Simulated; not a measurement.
Computed with an electronic-structure code, DFT, PBE, PAW with the program's default frozen-core files, scalar-relativistic.

Each compound is held at the geometry listed; prototypes and MP cells needn't be known phases (conventional cell, sites, settings):

EuGeAu: Imm2, a = 4.60 Å, b = 7.37 Å, c = 7.88 Å, α = 90.00°, β = 90.00°, γ = 90.00°; Eu 2b (0.500 0.000 0.206), Eu 2a (0.000 0.000 0.627), Ge 4d (0.000 0.312 0.334), Au 4d (0.500 0.714 0.502); COD 7209383, reported; 6×8×8 k mesh, smearing 0.05 eV, cell moment 14.1 μB from parallel starts
EuO: F-43m, a = 5.47 Å, b = 5.47 Å, c = 5.47 Å, α = 90.00°, β = 90.00°, γ = 90.00°; Eu 4a (0.000 0.000 0.000), O 4d (0.250 0.250 0.750); zincblende type, relaxed by us; 11×11×11 k mesh, smearing 0.08 eV, cell moment 7.0 μB from parallel starts
KEuS2: R-3m, a = 4.10 Å, b = 4.10 Å, c = 21.82 Å, α = 90.00°, β = 90.00°, γ = 120.00°; K 3a (0.000 0.000 0.000), Eu 3b (0.667 0.333 0.833), S 6c (0.333 0.667 0.902); COD 2105800, measured; 10×10×10 k mesh, smearing 0.03 eV, cell moment 6.0 μB from parallel starts
EuN: F-43m, a = 5.39 Å, b = 5.39 Å, c = 5.39 Å, α = 90.00°, β = 90.00°, γ = 90.00°; Eu 4a (0.000 0.000 0.000), N 4d (0.250 0.250 0.750); zincblende type, relaxed by us; 12×12×12 k mesh, smearing 0.08 eV, cell moment 6.0 μB from parallel starts

Where the f shell is localised, expect the real compound to differ from this run without U.

Semilocal functionals give too small gaps and can close them; gaps under 0.4 eV may also close off the mesh.

No spin–orbit coupling, which matters for the heavy atoms here.

Question: Order by the Bader charge on Eu, lowest value first.
A. EuGeAu (Imm2, site a)
B. KEuS2 (R-3m)
C. EuO (F-43m)
D. EuGeAu (Imm2, site b)
E. EuN (F-43m)

Answer: A (+1.28 e), D (+1.30 e), C (+1.41 e), E (+1.58 e), B (+1.66 e).

Cost: 4 timed runs behind this (inputs of 2 to 6 atoms) needed 32 s to 6.2 min of wall time each, on 1 to 2 threads (processor not recorded). The program was a development build.
